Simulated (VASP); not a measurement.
LiTaO3, 10 atoms in the cell. Symmetry: R3c, No. 161, trigonal system. The conventional cell has a = 5.139 Å, b = 5.139 Å, c = 13.823 Å, α = 90.00°, β = 90.00°, γ = 120.00°. Li (site symmetry 3) is surrounded by 6 O at 2.02 to 2.29 Å. Ta (site symmetry 3) has 6 O at 1.93 to 2.07 Å as nearest neighbours. Around O (site symmetry 1) lie 2 Ta at 1.93 to 2.07 Å and 1 Li at 2.02 Å. 

| Quantity | Value |
| --- | --- |
| Program | VASP 6.6.1 |
| Task | relaxation of cell and atoms |
| Functional | PBE |
| Dispersion | D3(BJ) |
| Potentials or basis | VASP PAW PBE potentials, release 64 (Li_sv, Ta_pv, O) |
| Cutoff | 600 eV |
| k mesh | 6 × 6 × 6 |
| Occupations | gaussian, width 0.03 eV |
| Spin | no spin polarisation |
| Further INCAR settings | ALGO = Normal; EDIFF = 1e-07; IBRION = 2; EDIFFG = -0.005; NSW = 90; ISIF = 3 |

Potentials or basis: VASP PAW PBE potentials, release 64 (Li_sv, Ta_pv, O).

Run with:

```console
$ cat potpaw_PBE.64/Li_sv/POTCAR potpaw_PBE.64/Ta_pv/POTCAR potpaw_PBE.64/O/POTCAR > POTCAR
$ mpirun -np 4 vasp_std > vasp.out
```

Hardware: 4 MPI ranks on Intel(R) Xeon(R) Platinum 8259CL CPU @ 2.50GHz (Skylake/Cascade Lake), with other jobs on the host.

**Question.** How long does it take, and how much memory?

**Answer.** Wall time 2.5 min on 4 MPI ranks on Intel(R) Xeon(R) Platinum 8259CL CPU @ 2.50GHz (Skylake/Cascade Lake), on a shared host, peak memory 0.43 GiB a rank. Counts: scf iterations 41, k points 32, ion steps 5.
